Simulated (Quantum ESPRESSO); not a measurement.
The system is SiC (Moissanite 3C).

```xyz
2
Lattice="0.0000 2.1790 2.1790 2.1790 0.0000 2.1790 2.1790 2.1790 0.0000" Properties=species:S:1:pos:R:3 pbc="T T T"
Si    0.0000    0.0000    0.0000
C     3.2685    3.2685    3.2685
```

| Quantity | Value |
| --- | --- |
| Program | Quantum ESPRESSO 7.5 |
| Task | phonons |
| Functional | PBEsol |
| Potentials or basis | GBRV 1.5 PBEsol |
| Cutoff | 612 eV |
| Density cutoff | 4898 eV |
| k mesh | 6 × 6 × 6, shifted |
| Occupations | fermi-dirac, width 0.05 eV |
| Spin | no spin polarisation |
| Mixing beta | 0.5 |
| Most SCF iterations | 120 |
| SCF threshold | 4e-10 Ry |

The cell and the atoms were relaxed first, to 10.33 Å³/atom (a = 3.080 Å, b = 3.080 Å, c = 3.080 Å, α = 60.00°, β = 60.00°, γ = 60.00°), and the response was taken there.

The first run showed a gap, so the response started from a second, tighter run with fixed occupations.

Q: How polar is the lattice: what are the Born charges, the two dielectric constants and the LO-TO splitting?

A: Born charges ±2.72 e; dielectric constants 7.05 (electrons alone) and 10.42 (static); transverse and longitudinal modes at 789 and 959 cm⁻¹.

Run time: the PBEsol phonon run behind this took 32 s of wall time on one thread of Intel Xeon 6975P-C (Granite Rapids). The host was shared with other jobs.
